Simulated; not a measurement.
Working through a relaxation of cell and ions of CaMg, space group C2/m

With the program's Python interface.

At the Python prompt:
```pycon
>>> import warnings
>>> import dft as az
>>> from ase import Atoms
>>> from ase.data import atomic_numbers
>>> from ase.io import write
>>> import numpy as np
>>> import spglib
>>> FUNCTIONAL = 'r2scan'
>>> KMESH = (6, 6, 4)
>>> TOLERANCE = 1e-10
>>> def edges_and_angles(cell):
...     cell = np.asarray(cell)
...     a, b, c = np.linalg.norm(cell, axis=1)
...     cosines = cell[1] @ cell[2] / (b * c), cell[0] @ cell[2] / (a * c), cell[0] @ cell[1] / (a * b)
...     return (a, b, c, *np.degrees(np.arccos(cosines)))
...
>>> warnings.simplefilter('ignore', az.DeckWarning)
>>> system = (
...     az.Lattice.from_parameters(6.464052, 6.464052, 5.818996, alpha=110.06153, beta=110.06153, gamma=33.73906)
...     .atom('Ca', [0.105125, 0.105125, 0.829546])
...     .atom('Ca', [0.894875, 0.894875, 0.170454])
...     .atom('Mg', [0.351688, 0.351688, 0.63832])
...     .atom('Mg', [0.648312, 0.648312, 0.36168])
... )
>>> system.resolved().tree()['lattice']
((6.464052, 0.0, 0.0), (5.375348419233775, 3.5902085775822217, 0.0), (-1.9960848609330806, -0.605297627881713, 5.432308391250494))
>>> base = (
...     system.calculation()
...     .functional(FUNCTIONAL)
...     .basis(48 * az.Ry)
...     .kpoints(*KMESH)
...     .occupations(az.OccupationsMethod.COLD)
...     .scf(tolerance=TOLERANCE)
...     .relax(fix_cell=['shape'], stress_tolerance=0.05)
...     .band_table()
... )
>>> steps = []
>>> def follow(event):
...     if event['event'] != 'relax_step':
...         return
...     row = event['data']
...     steps.append(row)
...     print(f'step {row["step"]:3d}  E = {row["lagrangian_ev"]:.5f} eV  largest force component = {row["allowed_force_max_ev_ang"]:.4f} eV/A  P = {row["pressure_gpa"]:.3f} GPa')
...
>>> done = base.session().plan(threads=1).execute(on_event=follow)
step   1  E = -7496.32678 eV  largest force component = 0.0178 eV/A  P = 0.118 GPa
step   2  E = -7496.32726 eV  largest force component = 0.0080 eV/A  P = 0.037 GPa
step   3  E = -7496.32729 eV  largest force component = 0.0080 eV/A  P = 0.037 GPa
>>> rep = done.report
>>> rep['n_iterations'], rep['closed_by']
(3, 'deck_thresholds')
>>> rep['free_energy_ev']
-7496.327287255088
>>> first, last = steps[0], steps[-1]
>>> symbols = [site.symbol for site in done.lattice.sites]
>>> print(f'energy gained {first["lagrangian_ev"] - last["lagrangian_ev"]:.4f} eV in {len(steps) - 1} steps')
energy gained 0.0005 eV in 2 steps
>>> for label, vectors in (('before', first['cell_ang']), ('after', done.lattice.cell_ang)):
...     print(label, 'a b c (A) {:.4f} {:.4f} {:.4f}  angles {:.2f} {:.2f} {:.2f}'.format(*edges_and_angles(vectors)), f' V = {abs(np.linalg.det(vectors)):.3f} A^3')
...
before a b c (A) 6.4641 6.4641 5.8190  angles 110.06 110.06 33.74  V = 126.069 A^3
after a b c (A) 6.4710 6.4710 5.8252  angles 110.06 110.06 33.74  V = 126.476 A^3
>>> print('final stress xx yy zz (GPa, compression positive):', np.round(np.diag(rep['stress_gpa']), 3) + 0.0)
final stress xx yy zz (GPa, compression positive): [-0.081  0.331 -0.137]
>>> relaxed = Atoms(symbols, positions=[site.position_ang for site in done.lattice.sites], cell=done.lattice.cell_ang, pbc=True)
>>> write('relaxed.cif', relaxed, format='cif')
>>> print('atom   start x y z (A)              end x y z (A)')
atom   start x y z (A)              end x y z (A)
>>> for symbol, a, b in zip(symbols, first['positions_ang'], last['positions_ang']):
...     print(f'{symbol:3s}', ' '.join(f'{v:8.4f}' for v in a), '  ', ' '.join(f'{v:8.4f}' for v in b))
...
Ca   -0.4112  -0.1247   4.5063     -0.4095  -0.1242   4.5176
Ca   10.2545   3.1096   0.9260     10.2634   3.1123   0.9205
Mg    2.8896   0.8763   3.4676      2.8923   0.8771   3.4652
Mg    6.9537   2.1087   1.9648      6.9616   2.1110   1.9729
>>> for key in ('converged', 'n_iterations', 'n_electrons', 'n_kpoints', 'n_pw', 'n_symmetry_ops', 'free_energy_ev', 'fermi_energy_ev'):
...     print(f'{key:18s} {rep[key]}')
...
converged          True
n_iterations       3
n_electrons        40.0
n_kpoints          47
n_pw               4817
n_symmetry_ops     4
free_energy_ev     -7496.327287255088
fermi_energy_ev    5.2156099257433315
>>> fermi = rep['fermi_energy_ev']
>>> print('levels less the Fermi level (eV) at the first k-points (first spin channel where there are two)')
levels less the Fermi level (eV) at the first k-points (first spin channel where there are two)
>>> for k, levels in list(zip(rep['kpoints_frac'], rep['eigenvalues_ev']))[:4]:
...     print('k = ({:.3f}, {:.3f}, {:.3f})'.format(*k))
...     print('   ', ' '.join(f'{e - fermi:.3f}' for e in levels))
...
k = (0.000, 0.000, 0.000)
    -78.765 -78.764 -43.869 -43.864 -43.863 -43.862 -43.856 -43.854 -43.394 -43.382 -23.564 -23.524 -23.480 -23.465 -23.451 -23.448 -5.503 -1.644 -0.850 -0.223 0.031 0.676 0.756 2.506
k = (0.000, 0.000, 0.250)
    -78.765 -78.764 -43.869 -43.865 -43.863 -43.862 -43.856 -43.854 -43.393 -43.384 -23.559 -23.524 -23.480 -23.472 -23.454 -23.445 -5.166 -2.546 -1.071 -0.726 0.178 1.449 1.570 2.414
k = (0.000, 0.000, -0.500)
    -78.765 -78.764 -43.869 -43.865 -43.863 -43.862 -43.856 -43.854 -43.391 -43.386 -23.555 -23.519 -23.489 -23.473 -23.456 -23.443 -4.512 -3.614 -1.234 -1.069 1.064 1.407 2.099 2.108
k = (0.000, 0.167, 0.000)
    -78.765 -78.764 -43.869 -43.865 -43.864 -43.862 -43.856 -43.853 -43.392 -43.381 -23.557 -23.522 -23.486 -23.476 -23.474 -23.462 -5.134 -1.643 -0.461 -0.084 0.221 0.761 1.119 2.181
>>> spg_cell = (done.lattice.cell_ang, [s.position_frac for s in done.lattice.sites], [atomic_numbers[s.symbol] for s in done.lattice.sites])
>>> for tolerance in (1e-5, 1e-3, 1e-1):
...     print(f'symprec {tolerance:g} A: {spglib.get_spacegroup(spg_cell, symprec=tolerance)}')
...
symprec 1e-05 A: C2/m (12)
symprec 0.001 A: C2/m (12)
symprec 0.1 A: C2/m (12)
>>> print('operations used by the run:', rep['n_symmetry_ops'])
operations used by the run: 4
```

It writes `relaxed.cif`:
```cif
data_image0
_chemical_formula_structural       Ca2Mg2
_chemical_formula_sum              "Ca2 Mg2"
_cell_length_a       6.470994710197782
_cell_length_b       6.4709947101977825
_cell_length_c       5.8252458882852505
_cell_angle_alpha    110.06153
_cell_angle_beta     110.06153
_cell_angle_gamma    33.73906

_space_group_name_H-M_alt    "P 1"
_space_group_IT_number       1

loop_
  _space_group_symop_operation_xyz
  'x, y, z'

loop_
  _atom_site_type_symbol
  _atom_site_label
  _atom_site_symmetry_multiplicity
  _atom_site_fract_x
  _atom_site_fract_y
  _atom_site_fract_z
  _atom_site_occupancy
  Ca  Ca1       1.0  0.10550656485445768  0.10550656485445764  0.8307332707240493  1.0000
  Ca  Ca2       1.0  0.8944934351455422  0.8944934351455422  0.16926672927595043  1.0000
  Mg  Mg1       1.0  0.35146622426595764  0.35146622426595747  0.6372075904701876  1.0000
  Mg  Mg2       1.0  0.6485337757340424  0.6485337757340425  0.36279240952981223  1.0000
```

Caveats:
- Total energies depend on the potentials; only differences at equal settings carry meaning. A total without «per atom» is that of the whole cell that was run.
- The computed bands are complete only to about 1.5 eV above the Fermi level.
- For a metal this k-point mesh is coarse: on a finer one energies can move by several to tens of meV an atom and pressures by half a GPa or more, differences at one mesh by less.
- Only differences from the Fermi energy are physical; the zero of the scale is a convention.
- Energies along a relaxation are free energies. Rows at an unchanged volume are solved on a plane-wave basis chosen afresh for that cell, so the energy can jump there; the script counts such rows among its steps.
- Edges and angles are those of the cell as typed, here a primitive one, not of the conventional cell.
- This cell is a computed structure, which may not be the phase found in nature.
- Gaps and levels are Kohn-Sham values on a finite set of k-points.
- Finished in 84 s on 1 thread of Arm Neoverse V2, with other jobs on the host, peak memory 1.3 GiB.
